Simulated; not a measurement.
## ZrGeSe under strains and displacements

Level of theory: DFT PBE, scalar-relativistic, plane waves, PAW.

Settings: cutoff 420 eV, Γ-centred mesh 8×8×4 on the computed 6-atom cell, Gaussian smearing of 0.10 eV; no spin polarisation.

Reference cell:

```yaml
crystal:
  lattice:
    - [3.69000, 0.00000, 0.00000]
    - [0.00000, 3.69000, 0.00000]
    - [0.00000, 0.00000, 8.24000]
  atoms:
    - { symbol: Zr, position: [0.00000, 0.50000, 0.26800] }
    - { symbol: Zr, position: [0.50000, 0.00000, 0.73200] }
    - { symbol: Ge, position: [0.00000, 0.00000, 0.00000] }
    - { symbol: Ge, position: [0.50000, 0.50000, 0.00000] }
    - { symbol: Se, position: [0.00000, 0.50000, 0.61800] }
    - { symbol: Se, position: [0.50000, 0.00000, 0.38200] }
```

Each variant moves atoms of this cell by the vectors given, if any (Å), and then applies a symmetric strain (tensor components, Cartesian axes). The reference cell isn't relaxed at this level. Energies are per atom at zero smearing, counted from the lowest variant. Pressure is positive in compression.

1. strain (xx yy zz yz xz xy, %) -1.96 -1.96 -1.22 0.19 -0.19 1.00; moves: Zr1 (-0.081, 0.102, -0.054); Zr2 (0.102, -0.081, 0.054); Ge3 (-0.069, -0.069, 0.000); Ge4 (0.029, 0.029, 0.000); Se5 (0.010, 0.010, -0.066); Se6 (0.010, 0.010, 0.066)
2. strain (xx yy zz yz xz xy, %) -1.12 2.53 0.50 0.00 0.00 -2.00; moves: Zr1 (0.000, 0.000, -0.356); Zr2 (0.000, 0.000, -0.171); Ge3 (0.000, 0.000, 0.261); Ge4 (0.000, 0.000, 0.046); Se5 (0.000, 0.000, 0.359); Se6 (0.000, 0.000, -0.140)
3. strain (xx yy zz yz xz xy, %) 0.86 5.45 8.27 0.90 0.00 0.00; moves: Zr1 (-0.008, 0.024, -0.003); Zr2 (-0.008, -0.024, 0.003); Ge3 (0.010, -0.074, -0.040); Ge4 (0.010, 0.074, 0.040); Se5 (-0.002, 0.015, -0.052); Se6 (-0.002, -0.015, 0.052)
4. strain (xx yy zz yz xz xy, %) -1.74 -1.74 7.27 0.00 0.00 0.00; moves: Zr1 (0.000, 0.000, -0.053); Zr2 (0.000, 0.000, -0.104); Ge3 (0.000, 0.000, 0.094); Ge4 (0.000, 0.000, 0.094); Se5 (0.000, 0.000, 0.212); Se6 (0.000, 0.000, -0.242)

```json
{"result": "A", "ΔE (meV/atom)": "16.6", "P (GPa)": "13.32", "largest force (eV/Å)": "1.83"}
{"result": "B", "ΔE (meV/atom)": "279.9", "P (GPa)": "11.43", "largest force (eV/Å)": "5.98"}
{"result": "C", "ΔE (meV/atom)": "0.0", "P (GPa)": "-8.43", "largest force (eV/Å)": "0.69"}
{"result": "D", "ΔE (meV/atom)": "59.8", "P (GPa)": "5.15", "largest force (eV/Å)": "2.84"}
```

Problem. Which variant gave which result?

Solution. A is 1, B is 2, C is 3, D is 4. The pressure falls as the cell grows: from the smallest volume to the largest the variants are 1, 2, 4, 3.

Cost: 4 runs of about 3.9 core-minutes in all, on AMD EPYC 7R43 (Zen 3) (shared hosts).